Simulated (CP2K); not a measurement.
# CsAu under changes of volume

One of the cells (38.600 Å³/atom); the others are scaled copies at fixed shape and fractional positions:

```
Au Cs
1.0
     4.25800    0.00000    0.00000
     0.00000    4.25800    0.00000
     0.00000    0.00000    4.25800
Au Cs
1 1
Direct
  0.00000 0.00000 0.00000
  0.50000 0.50000 0.50000
```

| Item | Value |
| --- | --- |
| Program | CP2K 2026.2 |
| Functional | PBE |
| Potentials or basis | POTENTIAL_UZH Au GTH-PBE-q11, Cs GTH-PBE-q9; TZVP-MOLOPT-PBE-GTH basis |
| Density cutoff | 6803 eV |
| k mesh | 6 × 6 × 6 |
| Occupations | fermi-dirac, width 0.05 eV |
| Spin | no spin polarisation |

| volume (Å³/atom) | energy over the lowest point (meV/atom) | pressure (GPa) | gap on the mesh (eV) |
| --- | --- | --- | --- |
| 36.284 | ? | ? | ? |
| 37.056 | 32.02 | 2.2 | 0.79 |
| 37.828 | 22.42 | 1.8 | 0.83 |
| 38.600 | 14.59 | 1.5 | 0.86 |
| 39.372 | 8.35 | 1.1 | 0.89 |
| 40.144 | 3.54 | 0.9 | 0.92 |
| 40.916 | 0.00 | 0.6 | 0.95 |

**Question.** What does the run at 36.284 Å³/atom give?

**Answer.** Energy over the lowest point 43.61 meV/atom; pressure 2.6 GPa; gap on the mesh 0.76 eV.

Worked out: A Birch-Murnaghan fit of order 3 (a polynomial in V^(-2/3)) to the other rows has no minimum within the range. It gives 43.61 meV/atom at 36.284 Å³/atom, against the run's 43.61, and -dE/dV = 2.6 GPa, against 2.6. A straight line through the other rows of the gap, of slope 1.59 eV per unit of ln V, extrapolates to 0.76 eV, against the run's 0.76.

Energies are extrapolated to zero smearing.

Caveats: with these potentials and basis sets, volumes of gold and of layered tellurides can stand 1.5 % and more from those of plane-wave programs; spin-orbit coupling is left out, which moves the levels of the heavy elements; the basis of atomic orbitals isn't converged, which shifts pressures, moduli and gaps.

A mesh can miss the band edges.

Cost: 7 timed runs behind this (PBE single point; inputs of 2 atoms) needed 26 to 39 s of wall time each (median 28 s), on one thread of Arm Neoverse V1. Launch command: `OMP_NUM_THREADS=1 cp2k.psmp -i csau_eos.inp -o csau_eos.out`. The hosts were shared with other jobs, which can slow a run.
